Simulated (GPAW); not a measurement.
C:

```
CELL_PARAMETERS angstrom
2.52210 0.00000 0.00000
-1.26105 2.18420 0.00000
0.00000 0.00000 8.23710
ATOMIC_POSITIONS crystal
C 0.66667 0.33333 0.84375
C 0.33333 0.66667 0.34375
C 0.33333 0.66667 0.15625
C 0.66667 0.33333 0.65625
C 0.00000 0.00000 0.90625
C 0.00000 0.00000 0.40625
C 0.00000 0.00000 0.09375
C 0.00000 0.00000 0.59375
```

This is a hexagonal form of diamond, not graphite.

| Item | Value |
| --- | --- |
| Program | GPAW 26.7.0 |
| Task | relaxation of cell and atoms |
| Functional | OLYP |
| Dispersion | D4 |
| Potentials or basis | PAW data sets generated in the run's folder for this functional |
| Cutoff | 800 eV |
| Basis | pw |
| k mesh | 7 × 7 × 2 |
| Occupations | fermi-dirac, width 0.05 eV |
| Spin | no spin polarisation |

At the start: pressure -22.0 GPa; volume 5.67 Å³/atom.

**Question.** Where does the relaxation end?

**Answer.** Over 6 steps the energy falls by 20.8 meV/atom and the volume is 5.39 Å³/atom (-5.0 %); space group P6_3/mmc (No. 194, to 0.05 Å).

Step by step:
```tsv
step	energy change (eV)	largest force (eV/Å)	pressure (GPa)	volume (Å³)
1	0.0000	0.3219	-22.04	45.38
2	-0.0332	0.0870	-20.39	45.19
3	-0.1074	0.4639	-12.29	44.34
4	-0.1417	0.4853	-6.16	43.74
5	-0.1648	0.1888	0.25	43.13
6	-0.1665	0.0235	0.38	43.12
```

Final structure:
```
CELL_PARAMETERS angstrom
2.47184 0.00000 0.00000
-1.23592 2.14067 0.00000
0.00000 0.00000 8.14859
ATOMIC_POSITIONS crystal
C 0.66667 0.33333 0.84444
C 0.33333 0.66667 0.34444
C 0.33333 0.66667 0.15556
C 0.66667 0.33333 0.65556
C 0.00000 0.00000 0.90708
C 0.00000 0.00000 0.40708
C 0.00000 0.00000 0.09292
C 0.00000 0.00000 0.59292
```

Caveat: the k mesh is coarse; the real-space grid changes only in steps as the cell moves.

Cost: the OLYP+D4 cell relaxation behind this (8 atoms in its input) took 3.6 min of wall time on one thread of Arm Neoverse V1. The host was shared, so the time is rough.
